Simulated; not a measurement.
Runs of the program on Zn. The structure is hexagonal, space group P6_3/mmc (No. 194). Conventional cell: a = 2.670 Å, b = 2.670 Å, c = 4.966 Å, α = 90.00°, β = 90.00°, γ = 120.00°. Zn (site symmetry -6m2) has 12 Zn at 2.67 to 2.92 Å as nearest neighbours.

```csv
task,level,spin,cell,k mesh,cutoff (eV),smearing,basis error allowed,mesh quality,gap on the mesh (eV),pressure (GPa),moment (μB)
single point,PBEsol,off,as given,11 × 11 × 6,264,fermi-dirac 0.05 eV,0.001 eV/atom,not flagged,none,-5.6,-
phonons,PBEsol-PBE,"collinear, ferromagnetic start",as given,11 × 11 × 6,306,fermi-dirac 0.05 eV,0.0005 eV/atom,not flagged,none,-,0.00
relaxation of cell and atoms,r2SCAN-PBE,"collinear, ferromagnetic start",relaxed,11 × 11 × 6,-,gaussian 0.01 eV,0.0005 eV/atom,not flagged,-,0.0,0.00
band structure,LDA,off,as given,11 × 11 × 6,264,fermi-dirac 0.05 eV,0.001 eV/atom,not flagged,-,-9.1,-
band structure,PBE,off,as given,11 × 11 × 6,264,fermi-dirac 0.05 eV,0.001 eV/atom,not flagged,-,(a),-
single point,PBE,off,as given,4 × 4 × 2,232,fermi-dirac 0.04 eV,0.003 eV/atom,coarse,none,-2.6,-
```

Alike in all rows: potentials or basis all-electron LAPW, scalar-relativistic.

Question: Fill in the values left out.

Answer: (a) -0.7.

Caveats: some runs use coarse meshes; the program listed the state as in doubt (some runs).

A k mesh can miss the band edges.

A gap of «none» marks a metal or a gap under the smearing width.

Not every run made on this cell is shown here.

Wall-clock times: PBE single point (2 atoms), 1.6 s; PBEsol single point (2 atoms), 20 s; PBE band structure (2 atoms), 33 s; LDA band structure (2 atoms), 33 s; PBEsol-PBE phonon run, 77 s; r2SCAN-PBE cell relaxation (2 atoms), 4.8 min. They ran on one thread of various AMD EPYC and Intel Xeon processors. This isn't a like-for-like benchmark. The hosts were shared, and the program was a development build.
